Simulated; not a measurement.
Runs of the program on AlP. The structure is cubic, space group F-43m (No. 216). The conventional cell has a = 5.451 Å, b = 5.451 Å, c = 5.451 Å, α = 90.00°, β = 90.00°, γ = 90.00°. Around P (site symmetry -43m) lie 4 Al at 2.36 Å. Around Al (site symmetry -43m) lie 4 P at 2.36 Å.

| task | level | potentials or basis | k mesh | cutoff (eV) | basis error allowed | mesh quality | gap on the mesh (eV) | pressure (GPa) | V0 of scaled cells (Å³/atom) | B0 (GPa) |
| --- | --- | --- | --- | --- | --- | --- | --- | --- | --- | --- |
| single point | PBE0 | all-electron PAW datasets made for the crystal | 4 × 4 × 4 | 290 | - | coarse | 2.96 | 1.5 | - | - |
| single point | PBE | all-electron PAW datasets made for the crystal | 6 × 6 × 6 | 180 | - | not flagged | 1.57 | 2.7 | - | - |
| equation of state | PBEsol | all-electron LAPW, scalar-relativistic | 8 × 8 × 8 | - | 0.001 eV/atom | not flagged | - | - | 20.45 | (d) |
| equation of state | PBE | all-electron LAPW, scalar-relativistic | 8 × 8 × 8 | - | 0.0005 eV/atom | not flagged | - | - | 20.87 | (a) |
| single point | PBE | all-electron LAPW, scalar-relativistic | 8 × 8 × 8 | 218 | 0.001 eV/atom | not flagged | 1.57 | 2.7 | - | - |
| single point | PBE | all-electron PAW datasets made for the crystal | 4 × 4 × 4 | 180 | - | coarse | 1.55 | (c) | - | - |
| band structure | r2SCAN | all-electron LAPW, scalar-relativistic | 8 × 8 × 8 | 218 | 0.001 eV/atom | not flagged | 1.90 | 1.4 | - | - |
| single point | HSE06 | all-electron PAW datasets made for the crystal | 4 × 4 × 4 | 290 | - | coarse | (b) | 1.6 | - | - |

Alike in all rows: no spin polarisation; cell as given; smearing fermi-dirac 0.05 eV.

Fill in the values left out.

(a) 82; (b) 2.26; (c) 3.1; (d) 87.

Caveats: some runs use coarse meshes.

A k mesh can miss the band edges.

The runs don't all hold the same shells in valence.

Wall-clock times with 2 atoms in the input: PBE single point (3 runs), 1.9 to 5 s each; r2SCAN band structure, 11 s; HSE06 single point, 21 s; PBE0 single point, 24 s; PBEsol equation of state, 40 s; PBE equation of state, 41 s. They ran on one thread of Arm Neoverse V1 or Arm Neoverse V2. The times give a sense of scale, and aren't a controlled comparison. The hosts were shared, and the program was a development build.
